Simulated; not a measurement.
# ScAl2: one atom moved over a plane

These are results of an electronic-structure code, DFT PBEsol, scalar-relativistic, plane waves, PAW, not measurements. Cutoff 420 eV, Γ-centred 12×12×12 k-points, Gaussian smearing of 0.15 eV. No spin polarisation. Energies are free energies at this smearing, counted from the undisturbed cell; pressure is positive in compression.

The starting cell (relaxed at this level; it needn't be the usual structure):

```
Sc Al
1.0
     0.00000    3.76340    3.76340
     3.76340    0.00000    3.76340
     3.76340    3.76340    0.00000
Sc Al
2 4
Direct
  0.50000 0.50000 0.50000
  0.75000 0.75000 0.75000
  0.12500 0.12500 0.12500
  0.62500 0.12500 0.12500
  0.12500 0.62500 0.12500
  0.12500 0.12500 0.62500
```

Atom 3 (Al) is moved by p along (0.707, 0.707, 0.000) and q along (0.000, 0.000, 1.000) (Å), all else fixed. Points are written (p, q).

Energy above the undisturbed cell in eV/cell (a dash: not computed):

| p \ q | -0.600 | -0.300 | 0.000 | 0.300 | 0.600 |
| --- | --- | --- | --- | --- | --- |
| -0.600 | 5.42 | 3.15 | 2.11 | 1.84 | 2.26 |
| -0.300 | 2.78 | – | 0.45 | – | – |
| 0.000 | 1.42 | – | 0.00 | – | 1.42 |
| 0.300 | – | – | 0.45 | – | 2.78 |
| 0.600 | 2.26 | 1.84 | 2.11 | 3.15 | 5.42 |

Pressure in GPa:

```csv
p \ q,-0.600,-0.300,0.000,0.300,0.600
-0.600,16.1,10.0,6.7,5.9,7.2
-0.300,8.8,–,1.6,–,–
0.000,4.9,–,0.0,–,4.9
0.300,–,–,1.6,–,8.8
0.600,7.2,5.9,6.7,10.0,16.1
```

Run times: 9 of the runs behind this (PBEsol single point; inputs of 6 atoms) needed 9.2 to 75 s of wall time each (median 54 s), on 1 to 2 threads of AMD EPYC 7R43 (Zen 3) or Arm Neoverse V1. Launch command of the longest: `dft run input.yaml --threads 2 --pin off --max-ram 5120MiB --backend cpu --events-out ev --progress --plain --runs-dir out`. The hosts were shared with other jobs. The program was a development build.
